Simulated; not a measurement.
A run of the program:

File input.yaml:

```yaml
crystal:
  lattice:
    - [4.009703826, 0.0, 0.0]
    - [-2.004851913, 3.4725053749, 0.0]
    - [0.0, 0.0, 3.09538022]
  atoms:
    - { symbol: B, position: [0.0, 0.0, 0.75] }
    - { symbol: B, position: [0.0, 0.0, 0.25] }
    - { symbol: Li, position: [0.6666666667, 0.3333333333, 0.75] }
    - { symbol: Li, position: [0.3333333333, 0.6666666667, 0.25] }
hamiltonian:
  xc: pbe
  pseudopotentials: { kind: paw }
kpoints:
  mp_grid: { grid: [6, 6, 7] }
scf:
  occupations: { method: fermi_dirac, width: 0.05 }
output:
  forces: true
  stress: true
  eigenvalues: true
relax:
  f_tol: 0.01
  max_steps: 40
  cell: { stress_tol: 0.05, p_target: 5.0 }
```

Potentials or basis: built-in PAW.

Launch:

```sh
$ dft run input.yaml --threads 2 --pin off --max-ram 5632MiB --backend cpu --events-out ev --progress --plain --runs-dir out
```

Hardware: 2 threads of Intel(R) Xeon(R) Platinum 8223CL CPU @ 3.00GHz (Skylake/Cascade Lake), with other jobs on the host.

Question: Estimate the wall time of this run.

Answer: Wall time 3.4 s on 2 threads of Intel(R) Xeon(R) Platinum 8223CL CPU @ 3.00GHz (Skylake/Cascade Lake) (shared host), peak memory 0.34 GiB. Counts: scf iterations 30, plane waves 767, k points 28, bands 10, ion steps 7.
